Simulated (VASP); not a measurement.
## TaS2: equation of state with PBE

TaS2:

```xyz
3
Lattice="1.6688 0.9635 6.3284 -1.6688 0.9635 6.3284 0.0000 -1.9270 6.3284" Properties=species:S:1:pos:R:3 pbc="T T T"
Ta    0.0000    0.0000    3.1658
S     0.0000    0.0000    7.9443
S     0.0000    0.0000   11.0457
```

Measurements of this composition are mostly on another form, of space group No. 194.

```yaml
Program: VASP 6.6.1
Task: equation of state
Functional: PBE
Potentials_or_basis: VASP PAW PBE potentials, release 64 (Ta_pv, S)
Cutoff: 520 eV
k_mesh: 9 × 9 × 9
Occupations: fermi-dirac, width 0.05 eV
Spin: no spin polarisation
```

```
Equilibrium volume                        : 20.59 Å³/atom
Bulk modulus at fixed shape and positions : 123 GPa
Pressure derivative of the bulk modulus   : 4.2
```

Energy against volume, from the lowest point:
```tsv
volume (Å³/atom)	energy (meV/atom)
19.130	44.18
19.537	21.84
19.944	7.54
20.351	0.50
20.758	0.00
21.165	5.40
21.572	16.11
```

All runs of the series together: 23 min on 1 thread of AMD EPYC 9R45 (Zen 5), with other jobs on the host.

Caveat: the cell was scaled at fixed shape and fractional positions, which overstates the stiffness of a crystal with free parameters, most of all of layers and chains. The run has no spin-orbit coupling, so splittings on Ta are missing.
